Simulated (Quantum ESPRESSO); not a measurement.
**ZnNi under changes of volume**

One of the cells (12.300 Å³/atom); the others are scaled copies at fixed shape and fractional positions:

```
CELL_PARAMETERS angstrom
2.90830 0.00000 0.00000
0.00000 2.90830 0.00000
0.00000 0.00000 2.90830
ATOMIC_POSITIONS crystal
Zn 0.50000 0.50000 0.50000
Ni 0.00000 0.00000 0.00000
```

* Program: Quantum ESPRESSO 7.5
* Functional: PBE
* Potentials or basis: SSSP 1.3 efficiency PBE
* Cutoff: 748 eV
* Density cutoff: 5987 eV
* k mesh: 9 × 9 × 9
* Occupations: fermi-dirac, width 0.05 eV
* Spin: collinear spin, ferromagnetic start
* Starting moments: [0.0, 1.0] μB

```csv
volume (Å³/atom),energy over the lowest point (meV/atom),pressure (GPa)
11.562,12.06,7.3
11.808,3.37,3.6
12.054,0.00,0.3
12.300,1.31,-2.5
12.545,6.83,-5.1
12.791,?,?
13.037,28.58,-9.4
```

Question: What does the run at 12.791 Å³/atom give?

Answer: Energy over the lowest point 16.06 meV/atom; pressure -7.4 GPa.

Worked out: A Birch-Murnaghan fit of order 3 (a polynomial in V^(-2/3)) to the other rows has its minimum at 12.10 Å³/atom with B0 = V·E''(V) = 147 GPa and B' = 4.8. It gives 16.05 meV/atom at 12.791 Å³/atom, against the run's 16.06, and -dE/dV = -7.1 GPa, against -7.4.

Energies are extrapolated to zero smearing.

Run times: 7 timed runs behind this (PBE single point; inputs of 2 atoms) needed 55 to 99 s of wall time each (median 72 s), on one thread of Arm Neoverse V1. Launch command: `OMP_NUM_THREADS=1 pw.x -in pw.in > pw.out`. The hosts were shared, so the times are rough.
